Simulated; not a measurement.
## KCSN, one structure, two calculations

Cell: a Materials Project structure (computed, not necessarily an observed phase), atoms as given.

Space group Pbcm (No. 57); a = 6.5156, b = 11.1390, c = 6.4798 Å.

| site | Wyckoff | site symmetry | x | y | z |
| --- | --- | --- | --- | --- | --- |
| K | 4d | ..m | 0.7722 | 0.8869 | 0.2500 |
| C | 4d | ..m | 0.2516 | 0.9854 | 0.2500 |
| S | 4d | ..m | 0.9005 | 0.6041 | 0.2500 |
| N | 4d | ..m | 0.3544 | 0.8973 | 0.2500 |

One atom of each set is listed.

First run. Method: Kohn–Sham DFT, PBE, plane waves and PAW, scalar-relativistic, 420 eV cutoff, Γ-centred 5×3×5 k-points, Fermi–Dirac smearing 0.02 eV.

| site | V_zz (10²¹ V/m²) | η |
| --- | --- | --- |
| K | -1.53 | 0.17 |
| C | -2.67 | 0.08 |
| S | 22.6 | 0.01 |
| N | -5.20 | 0.01 |

Second run. The same atoms and settings, except that the functional is r2SCAN and the cutoff is 500 eV.

Q: What does the second run give?

A: 

```json
{"site": "K", "V_zz": "-1.55", "η": "0.14", "change of V_zz": "-0.02"}
{"site": "C", "V_zz": "-2.99", "η": "0.06", "change of V_zz": "-0.32"}
{"site": "S", "V_zz": "23.0", "η": "0.01", "change of V_zz": "+0.38"}
{"site": "N", "V_zz": "-5.27", "η": "0.00", "change of V_zz": "-0.07"}
```

The largest change of V_zz is on S, from 22.6 to 23.0. In per cent, |V_zz| changes by +2 on K, +12 on C, +2 on S, +1 on N (all sites that start above 0.5).

For the first run: The largest force is 0.6 eV/Å, so the atoms aren't at the calculated equilibrium and relaxing them would move these values.
For the second run: The largest force is 1.5 eV/Å, so the atoms aren't at the calculated equilibrium and relaxing them would move these values.

Run times: of two timed runs behind this (inputs of 16 atoms), the shorter took 64 s of wall time and the longer 1.9 min, on one thread of Arm Neoverse V1. Launch command: `dft run input.yaml --threads 1 --pin off --max-ram 2560MiB --backend cpu --events-out ev --progress --plain --runs-dir out`. The hosts were shared, and the program was a development build.
